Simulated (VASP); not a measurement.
Crystal: PbAu2.

```
Pb Au
1.0
     0.00000    3.96350    3.96350
     3.96350    0.00000    3.96350
     3.96350    3.96350    0.00000
Pb Au
2 4
Direct
  0.75000 0.75000 0.75000
  0.50000 0.50000 0.50000
  0.12500 0.62500 0.12500
  0.12500 0.12500 0.62500
  0.62500 0.12500 0.12500
  0.12500 0.12500 0.12500
```

Base run:

| Quantity | Value |
| --- | --- |
| Program | VASP 6.6.1 |
| Functional | SCAN |
| Potentials or basis | VASP PAW PBE potentials, release 64 (Pb_d, Au) |
| Cutoff | 520 eV |
| k mesh | 6 × 6 × 6 |
| Occupations | fermi-dirac, width 0.05 eV |
| Spin | no spin polarisation |

Its results: pressure 1.9 GPa.

Problem. The run is repeated on the same cell with these changes: functional from SCAN to r2SCAN; further incar settings from ALGO = Normal; EDIFF = 1e-06; NBANDS = 45 to ALGO = Normal; EDIFF = 1e-06. What comes out?

Solution. Pressure 4.8 GPa.

Caveats: the PAW data sets were made with another functional, which shifts forces and pressure a little.

Wall time of the runs with 6 atoms in the input: r2SCAN band structure, 14 min; SCAN band structure, 20 min. They ran on one MPI rank of Intel Xeon 6975P-C (Granite Rapids). Launch command: `mpirun -np 1 vasp_std > vasp.out`. This isn't a like-for-like benchmark. The hosts were shared, so the times are rough.
